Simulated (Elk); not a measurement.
**As and the effect of the volume of the cell**

Space group Pm-3m (No. 221). a = 2.704 Å, b = 2.704 Å, c = 2.704 Å, α = 90.00°, β = 90.00°, γ = 90.00°
```json
{"atom": "As", "site": "1b", "symmetry": "m-3m", "x": "0.5000", "y": "0.5000", "z": "0.5000"}
```

This isn't the form of As at room conditions, which is rhombohedral.

Kept alike: task band structure; functional PBEsol; k mesh 10 × 10 × 10; occupations fermi-dirac, width 0.05 eV; no spin polarisation. Program: Elk, all-electron APW+lo. The mesh is that of the run's cell of 1 atom. No spin-orbit coupling.

```csv
"volume of cell, f (times the cell shown)",free energy over the lowest row (meV/atom)
0.85,130.77
0.9,44.16
0.95,4.54
1,0.00
1.05,21.83
1.1,63.48
```

The cell shown is the unstrained one; x, y and z are its Cartesian axes; atoms keep their fractions. For a metal such a mesh leaves the last digits unconverged.

Question: What does the volume of the cell change here?

Answer: The free energy is lowest at 1, and 130.77 meV an atom higher at 0.85.

Cost: 6 timed runs behind this (PBEsol band structure) needed 5.8 to 6.3 s of wall time each (median 6.1 s), on 2 threads of Arm Neoverse V2. Launch command: `OMP_NUM_THREADS=2 elk`. The hosts were shared with other jobs.
